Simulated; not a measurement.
Point defect: Mo interstitial in Te₂Mo

Method: DFT PBE+D3(BJ), scalar-relativistic, plane waves, PAW. (420 eV cutoff, 2×2×2 k-mesh, shifted by half a step, Gaussian smearing of 0.01 eV, collinear spin)

Host crystal, relaxed:

```xyz
3
Lattice="3.4952 0.0000 0.0000 -1.7476 3.0270 0.0000 0.0000 0.0000 7.6244" Properties=species:S:1:pos:R:3 pbc="T T T"
Te    0.0000    2.0180    5.8053
Te    0.0000    2.0180    1.8191
Mo    0.0000    0.0000    0.0000
```

Supercell of 36 atoms, rows in host cell vectors: -2 0 -1; 2 2 -1; 0 -2 -1. Atoms relax at the host's cell from a start displaced at random by 0.06 Å near the defect, so other minima may exist. The cell is small, so energies carry finite-size errors of tenths of an eV. The host's Kohn–Sham gap is 0.87 eV. Atoms are taken from and returned to the elements' standard states. Charged cells are corrected for image charges with the computed static dielectric tensor (mean 15.4) and aligned with the host's potential at far atoms (alignment terms reach 0.97 eV; the program doubts the alignment in some charges, where it is up to 0.97 eV). No band-filling term is added, and the Fermi level counts from the host's valence band top.

Spin-orbit coupling is left out, which matters for the bands and energies of heavy elements. Starting moments were lost in some runs.

Defect: Mo interstitial at (0.000, 0.000, 0.500) of the host cell.

(1) What is the formation energy of the neutral defect?

(2) Does the neutral defect carry a moment, and how do its surroundings relax?

(3) Charges +3, +2, +1, 0 were computed. Which is stable where in the gap?

Results:

(1) 3.38 eV.

(2) It adds no moment. The nearest neighbours before are 6 Te at 2.84 Å; after relaxation the atoms near the site are 1 Te at 2.78 Å, 5 Te at 2.79 Å; the largest move is 0.23 Å.

(3) Among the charges computed the stable one is +2 at the valence band top, changing to +1 at 0.11 eV, changing to 0 at 0.61 eV. In charge +3 the extra carrier would gain by moving to a band edge of the host, so it isn't bound in the gap. Without the alignment that the program doubts, the level (+3/+2) would lie at 0.67 eV, inside the gap, so these runs don't decide whether the defect changes charge there. Without the alignment that the program doubts, the level (+2/+1) would lie at -0.23 eV, outside the gap, so these runs don't decide whether the defect changes charge there. Without the alignment that the program doubts, the level (+1/0) would lie at 0.95 eV, outside the gap, so these runs don't decide whether the defect changes charge there. Other sites of the defect weren't tried. Levels between neighbouring charges: (+3/+2) -0.30 eV, (+2/+1) 0.11 eV, (+1/0) 0.61 eV.

Wall-clock times, where recorded: PBE+D3(BJ) single point (36 atoms), 38 s on 4 threads of Arm Neoverse V2; PBE+D3(BJ) relaxation (4 runs, 37 atoms), 5 to 18 min each on 4 threads of Intel Xeon 6975P-C (Granite Rapids). Launch command: `dft run input.yaml --threads 4 --pin off --max-ram 10240MiB --backend cpu --events-out ev --progress --plain --runs-dir out`. The times give a sense of scale, and aren't a controlled comparison. The machines were shared, and the program was a development build.
